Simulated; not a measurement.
Crystal: Al2O3.

```
CELL_PARAMETERS angstrom
2.39880 1.38495 4.46271
-2.39880 1.38495 4.46271
0.00000 -2.76990 4.46271
ATOMIC_POSITIONS crystal
Al 0.69320 0.69320 0.69320
Al 0.30680 0.30680 0.30680
Al 0.50000 0.50000 0.50000
Al 0.00000 0.00000 0.00000
O 0.10797 0.39604 0.72036
O 0.27964 0.89203 0.60396
O 0.60396 0.27964 0.89203
O 0.39604 0.72036 0.10797
O 0.72036 0.10797 0.39604
O 0.89203 0.60396 0.27964
```

Measurements of this composition are mostly on another form, of space group No. 167.

* Program: an electronic-structure code
* Task: relaxation of cell and atoms
* Functional: revPBE
* Dispersion: D3(BJ)
* Potentials or basis: built-in PAW
* Cutoff: 420 eV (not typed: the program's choice for these potentials)
* k mesh: 5 × 5 × 5
* Occupations: fermi-dirac, width 0.05 eV
* Spin: no spin polarisation

At the start: volume 8.90 Å³/atom.

Problem. How do energy, volume and symmetry change on relaxing?

Solution. It ends after 9 steps and the volume is 8.98 Å³/atom (+1.0 %); space group R-3 (No. 148, to 0.05 Å).

The path:
| step | energy change (eV) | largest force (eV/Å) | volume (Å³) |
| --- | --- | --- | --- |
| 1 | 0.0000 | 0.3547 | 88.96 |
| 2 | -0.0164 | 0.1364 | 89.23 |
| 3 | -0.0199 | 0.1130 | 89.80 |
| 4 | -0.0216 | 0.0077 | 89.69 |
| 5 | -0.0212 | 0.0061 | 89.82 |
| 6 | -0.0212 | 0.0003 | 89.81 |
| 7 | -0.0254 | 0.0006 | 89.81 |
| 8 | -0.0252 | 0.0003 | 89.85 |
| 9 | -0.0255 | 0.0003 | 89.85 |

Final structure:
```xyz
10
Lattice="2.4092 1.3910 4.4684 -2.4092 1.3910 4.4684 0.0000 -2.7819 4.4684" Properties=species:S:1:pos:R:3 pbc="T T T"
Al    0.0000    0.0000    9.3037
Al    0.0000    0.0000    4.1016
Al    0.0000    0.0000    6.7026
Al    0.0000    0.0000    0.0000
O    -0.6956   -1.3104    5.4837
O    -1.4826   -0.0528    7.9215
O     0.7870   -1.2576    7.9215
O    -0.7870    1.2576    5.4837
O     1.4826    0.0528    5.4837
O     0.6956    1.3104    7.9215
```

Caveat: the plane-wave basis is chosen anew once the cell has moved, so the energies of steps on either side of that aren't comparable; the pressure holds a Pulay correction of +0.8 GPa for the finite cutoff; the PAW data sets come from PBE, with cores solved anew for the run's functional, which leaves a small shift of forces and pressure.

A run of the revPBE+D3(BJ) cell relaxation behind this (10 atoms in its input) needed 3.5 s on 4 threads of AMD EPYC 9R45 (Zen 5), with a peak memory of 0.5 GiB. Launch command: `dft run input.yaml --threads 4 --pin off --max-ram 11264MiB --backend cpu --events-out ev --progress --plain --runs-dir out`. The host was shared, and the program was a development build.
